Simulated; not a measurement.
## SCF log, ThCo

We look at ThCo: an experimental structure (space group Cmcm), with 4 atoms per cell. Source: COD entry 2310287; it may be a high-temperature, high-pressure or metastable form.

Computed with DFT, PBE, PAW, plane waves, scalar-relativistic in a development build ahead of 0.2.0.

The input:

```yaml
crystal:
  lattice:
    - [1.87, -5.44, 0.0]
    - [1.87, 5.44, 0.0]
    - [0.0, 0.0, 4.16]
  atoms:
    - { symbol: Th, position: [0.864, 0.136, 0.25] }
    - { symbol: Th, position: [0.136, 0.864, 0.75] }
    - { symbol: Co, position: [0.584, 0.416, 0.25], spin: 0.675 }
    - { symbol: Co, position: [0.416, 0.584, 0.75], spin: 0.675 }
magnetization:
  spin_polarized: true
  initial_magnetization: 1.35
  spin_locking: { lock_magnetization: hard }
hamiltonian:
  xc: pbe
  pseudopotentials: { kind: paw }
basis:
  ecutwfc: 420
kpoints:
  mp_grid: { grid: [8, 8, 7] }
scf:
  occupations: { method: gaussian, width: 0.1 }
  lower_state_search: "off"
  max_iter: 150
output:
  forces: true
  stress: true
```

The run was started with:
```sh
dft run input.yaml --threads 2 --pin off --max-ram 5120MiB --backend cpu --events-out ev --progress --plain --runs-dir out
```

What the program printed (shortened):

```
Warning: output.stress: scf.convergence.dr2_threshold = 1e-7 eV (the SCF's general default) is looser than the 4e-10 eV advised for a printed stress (1e-10 eV for each atom of the cell: 4). [...]
Pseudopotentials: kind: paw
Pseudopotential: Th, paw, valence charge 12, recommended cutoff 420 eV (normal), Th.paw
Pseudopotential: Co, paw, valence charge 17, recommended cutoff 420 eV (normal), Co.paw
Functional definition: PBE
Crystal: 4 atoms, lattice volume = 84.638 Å³
Basis set: ecut = 420 eV, 1649 PW (Γ), exchange–correlation on 80×80×60 points (8 copies of the dense FFT grid, shifted against one another)
Bands: 36, of which v1, the nominal top of the filled ones, is band 29 counted from 1 (28 counted from 0)
Symmetry: 8 space group operations
Space group: Cmcm (ITA 63), of the structure as read, at distance tolerance 4.4e-5 Å
Magnetic group: BNS 63.457 (UNI 555), of the structure as read, at distance tolerance 4.4e-5 Å
k-points: 84 of 448
Non-local potential: Th, projectors of the file, l = 0: 3, l = 1: 2, l = 2: 2, l = 3: 3
Non-local potential: Co, projectors of the file, l = 0: 3, l = 1: 2, l = 2: 3, l = 3: 1
Initial density: superposition of atomic densities (chi_scale 0.1, normalization cell)
Starting moments: Σ|m| = 1.35 μB on 2 of 4 sites
Initial wavefunctions: pseudopotential atomic-orbital guess
Functional: x = pbe(κ = 0.804, μ = 0.2195149727645171), c = pbe(β = 0.06672455060314922)
SCF iter   1: F=—  HF=-36724.988753 eV  |F-HF|=—  |Δ(HF+E_count)|=         —  Δρ=1.32e-1 (↑8.06e-2 ↓1.32e-1)  dr2=4.43e1  dr2_m=5.47e-1  M=1.350 μB ∫|m|=1.350 μB  β_m=0.30  ethr=3.10e-3  ⟨swp⟩=6.1  Hψ=24300  notcnv=0
preconditioner: auto → Kerker (q_TF=auto, 2.562 Å⁻¹)  [metal: Δε(μ)=0.016 eV  Ē_g=8.745 eV  σ=0.100 eV  W_gap=0.09  n_scr=26 (ndim 8)  ℏωp=24.9 eV  f_vac=0.000  D(μ)=2.78/eV (n_scr^D=26)]
spin=Collinear: Kerker preconditioning applied to the charge; magnetization (m = ρ↑ − ρ↓) channel mixes plain (no charge-response kernel on spin).
SCF iter   2: F=—  HF=-36723.374569 eV  |F-HF|=—  |Δ(HF+E_count)|=    1.61e0  Δρ=1.16e-1 (↑1.11e-1 ↓1.16e-1)  dr2=2.52e1  dr2_m=1.59e-2  M=1.350 μB ∫|m|=1.364 μB  β_m=0.23  ethr=3.10e-3  ⟨swp⟩=3.9  Hψ=15767  notcnv=0  defer=285
SCF iter   3: F=—  HF=-36721.647874 eV  |F-HF|=—  |Δ(HF+E_count)|=    1.73e0  Δρ=3.22e-2 (↑1.83e-2 ↓3.22e-2)  dr2=5.16e0  dr2_m=9.30e-2  M=1.350 μB ∫|m|=1.350 μB  β_m=0.15  ethr=3.10e-3  ⟨swp⟩=3.0  Hψ=13860  notcnv=0  defer=261
SCF iter   4: F=—  HF=-36721.063730 eV  |F-HF|=—  |Δ(HF+E_count)|=   5.84e-1  Δρ=4.20e-2 (↑4.20e-2 ↓4.07e-2)  dr2=3.25e0  dr2_m=2.84e-3  M=1.350 μB ∫|m|=1.350 μB  β_m=0.53  ethr=3.10e-3  ⟨swp⟩=3.1  Hψ=11132  notcnv=0  defer=272
SCF iter   5: F=—  HF=-36720.946691 eV  |F-HF|=—  |Δ(HF+E_count)|=   1.17e-1  Δρ=3.68e-2 (↑3.58e-2 ↓3.68e-2)  dr2=2.86e0  dr2_m=1.22e-3  M=1.350 μB ∫|m|=1.350 μB  β_m=0.76  ethr=3.10e-3  ⟨swp⟩=2.1  Hψ=6690  notcnv=0  defer=272
SCF iter   6: F=—  HF=-36720.749087 eV  |F-HF|=—  |Δ(HF+E_count)|=   1.98e-1  Δρ=7.95e-3 (↑7.95e-3 ↓6.95e-3)  dr2=1.26e-1  dr2_m=3.62e-4  M=1.350 μB ∫|m|=1.350 μB  β_m=0.72  ethr=3.10e-3  ⟨swp⟩=2.2  Hψ=8250  notcnv=0  defer=272
SCF iter   7: F=—  HF=-36720.743711 eV  |F-HF|=—  |Δ(HF+E_count)|=   5.38e-3  Δρ=3.81e-3 (↑3.81e-3 ↓3.21e-3)  dr2=4.22e-2  dr2_m=1.37e-4  M=1.350 μB ∫|m|=1.350 μB  β_m=0.86  ethr=2.18e-4  ⟨swp⟩=1.9  Hψ=7671  notcnv=0  defer=256
SCF iter   8: F=—  HF=-36720.743670 eV  |F-HF|=—  |Δ(HF+E_count)|=   4.08e-5  Δρ=3.25e-3 (↑3.25e-3 ↓3.09e-3)  dr2=3.42e-2  dr2_m=2.65e-5  M=1.350 μB ∫|m|=1.350 μB  β_m=0.93  ethr=7.27e-5  ⟨swp⟩=1.0  Hψ=5789  notcnv=0  defer=256
SCF iter   9: F=—  HF=-36720.742232 eV  |F-HF|=—  |Δ(HF+E_count)|=   1.44e-3  Δρ=1.31e-3 (↑1.31e-3 ↓1.17e-3)  dr2=5.37e-3  dr2_m=7.18e-6  M=1.350 μB ∫|m|=1.350 μB  β_m=0.97  ethr=5.90e-5  ⟨swp⟩=1.0  Hψ=5800  notcnv=0  defer=256
SCF iter  10: F=—  HF=-36720.741961 eV  |F-HF|=—  |Δ(HF+E_count)|=   2.71e-4  Δρ=2.25e-4 (↑1.20e-4 ↓2.25e-4)  dr2=6.74e-5  dr2_m=2.40e-6  M=1.350 μB ∫|m|=1.350 μB  β_m=0.98  ethr=9.25e-6  ⟨swp⟩=1.5  Hψ=6455  notcnv=0  defer=256
SCF iter  11: F=—  HF=-36720.741959 eV  |F-HF|=—  |Δ(HF+E_count)|=   2.19e-6  Δρ=3.66e-5 (↑3.24e-5 ↓3.66e-5)  dr2=3.90e-6  dr2_m=3.72e-8  M=1.350 μB ∫|m|=1.350 μB  β_m=0.97  ethr=1.16e-7  ⟨swp⟩=2.0  Hψ=7631  notcnv=0  defer=256
SCF iter  12: F=—  HF=-36720.741959 eV  |F-HF|=—  |Δ(HF+E_count)|=   2.94e-8  Δρ=1.55e-5 (↑1.12e-5 ↓1.55e-5)  dr2=5.15e-7  dr2_m=8.82e-9  M=1.350 μB ∫|m|=1.350 μB  β_m=0.98  ethr=6.73e-9  ⟨swp⟩=1.9  Hψ=7055  notcnv=0  defer=256
iter 13 met the thresholds in force, and the SCF goes on: an eigenvalue changes by 0.80 meV, over its tolerance of 0.50 meV (output.eigenvalues, Limitations)
SCF iter  13: F=-36720.741959 eV  HF=-36720.741959 eV  |F-HF|=2.91e-8  |Δ(HF+E_count)|=   2.22e-8  Δρ=4.03e-6 (↑2.82e-6 ↓4.03e-6)  dr2=3.05e-8  dr2_m=6.76e-10  M=1.350 μB ∫|m|=1.350 μB  β_m=0.93  ethr=1.72e-10  ⟨swp⟩=13.6  Hψ=29109  notcnv=0
SCF iter  14: F=-36720.741959 eV  HF=-36720.741959 eV  |F-HF|=2.19e-7  |Δ(HF+E_count)|=   1.31e-8  Δρ=9.95e-6 (↑8.69e-6 ↓9.95e-6)  dr2=2.35e-7  dr2_m=3.38e-10  M=1.350 μB ∫|m|=1.350 μB  β_m=0.66  ethr=5.26e-11  ⟨swp⟩=2.0  Hψ=10095  notcnv=0  recentre
SCF iter  15: F=-36720.741959 eV  HF=-36720.741959 eV  |F-HF|=2.45e-9  |Δ(HF+E_count)|=   1.30e-8  Δρ=1.05e-6 (↑7.95e-7 ↓1.05e-6)  dr2=2.74e-9  dr2_m=3.15e-11  M=1.350 μB ∫|m|=1.350 μB  ethr=5.26e-11  ⟨swp⟩=2.0  Hψ=17623  notcnv=0
SCF 1 converged in 15 iterations: F = -36720.741959 eV  dr2 = 2.74e-9
  greatest PAW one-centre occupation: 1.000 electrons in one spin orbital (limit 2), on the Co atom at site 3 (counted from 0), in its partial waves of l = 1
SCF converged after 15 iterations
Stability checked in part: among states of this total moment the steps that led to this state did not find it unstable. No probe was made; neither looks for a lower state of another moment (fixed_total_moment; see scf.lower_state_search)
an eigenvalue changed by more than its tolerance at an iteration that met the thresholds in force, so the SCF went on 1 time: the last check found none over its tolerance
Magnetization: 1.3500 μB (29.6750 up, 28.3250 down)
Absolute magnetization: 1.3500 μB (∫|ρ↑−ρ↓|, with the PAW one-centre terms)
Spin contamination: 0.0060 ħ² per cell (⟨S²⟩ above its minimum at these occupations)
Per-site moments (μB) at R_I (Å): [(0.0902, 1.1771), (0.0902, 1.1771), (0.3993, 1.1422), (0.3993, 1.1422)]
Free energy (F): -36720.741959 eV
Harris-Foulkes:  -36720.741959 eV  (|F-HF|=2.45e-9)
Internal energy: -36720.723723 eV  (E = F + TS)
E sigma→0 (E₀):  -36720.732841 eV
Entropy (-TS):   -0.018235 eV (-4.559 meV/atom)
Fermi energy:    16.598533 (↑ 16.865611, ↓ 16.331456) eV
--- Per-component energies (eV) ---
  E_band       = -515.440389
  E_kinetic    = 1370.438896
  E_local      = -8438.761814  (includes V_loc(G=0)·N_el)
  E_nonlocal   = 1231.335738
  E_hartree    = 3586.829622
  E_xc         = -1096.146089
  E_vxc        = -766.281628  (∫ρ·V_xc dr)
  E_paw        = -27135.826254  (= ΣΔE_a)
  E_vpaw       = -1085.836961  (= ΣTr[D̂ρ^β])
  E_aug_tail   = 0.000153  (compensation charges beyond the density's cutoff)
  E_ewald      = -6238.593976
  E_smearing   = -0.018235  (= −TS)
  E_closure    = -0.000000  (closes the sum)
  Σ components = -36720.741959   (vs F -36720.741959, Δ=0.00e0)
--- Forces (eV/Å), atoms counted from 1 ---
  atom   1  Th     0.00000000    -0.18122091     0.00000000
  atom   2  Th     0.00000000     0.18122091     0.00000000
  atom   3  Co     0.00000000    -0.15266864     0.00000000
  atom   4  Co     0.00000000     0.15266864     0.00000000
  max |Σ_I F_I| component: 2.78e-17 eV/Å
--- Stress (GPa, compression-positive) ---
       -1.672838       0.000000       0.000000
        0.000000      -0.588950       0.000000
        0.000000       0.000000      -2.319839
  P = ⅓ Tr σ = -1.5272 GPa (-15.272 kbar)
```

The run took 27 s on 2 threads of Arm Neoverse V2, with other jobs on the host, peak memory 0.64 GiB.
